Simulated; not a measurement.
A crystal relaxed with r2SCAN in a PAW code has space group P6_3/mmc (No. 194) and a = 4.538 Å, c = 8.376 Å.

| atom | site | x | y | z |
| --- | --- | --- | --- | --- |
| Sr | 2a | 0.0000 | 0.0000 | 0.0000 |
| Xx | 2d | 0.3333 | 0.6667 | 0.7500 |
| As | 2c | 0.3333 | 0.6667 | 0.2500 |

With r2SCAN the gap is 0.10 eV and direct, at Γ. The HSE06 gap is direct at Γ: 0.36 eV. With PBE the bands overlap by 0.07 eV (counted from 1, band 44 peaks at Γ and band 45 bottoms out at Γ–A (0.30 of the way from Γ)): no gap. Meshes: r2SCAN 6×6×4, HSE06 6×6×2, PBE 6×6×4.

Problem. Which element is Xx?
A. Li
B. Au
C. Ag
D. Cu

Solution. C. Xx is Ag: SrAgAs (started from an entry of an open crystallographic database). Sr is surrounded by 6 Ag at 3.35 Å and 6 As at 3.35 Å; Ag is surrounded by 3 As at 2.62 Å and 6 Sr at 3.35 Å; As is surrounded by 3 Ag at 2.62 Å and 6 Sr at 3.35 Å.

Calculated for a static, non-magnetic cell.

Spin-orbit coupling is left out.

Where an edge lies off the special points, it is a point of the mesh or the k point where a search put PBE's edge or least direct gap, reused for the other functionals, whose own edges may lie a little apart; PBE's own value is read along its path and can be a few hundredths of an eV high.

Gaps or overlaps of about a tenth of an eV are at the limit of these meshes: between the points read a gap can be smaller or closed.

The meshes of the hybrids are coarse, so their gaps aren't converged to the digits shown.

Timing: 6 timed runs behind this (inputs of 6 atoms) took 9.4 to 87 s of wall time each (median 13 s), on 2 threads of AMD EPYC 7R13 (Zen 3), plus one NVIDIA H100 GPU for one of the runs. For example: r2SCAN single point, 9.4 s on 2 threads; PBE band structure, 11 s on 2 threads; r2SCAN relaxation, 25 s on 2 threads; HSE06 single point, 87 s on one NVIDIA H100 GPU, with 2 threads. This isn't a like-for-like benchmark. The hosts were shared, and the program was a development build.
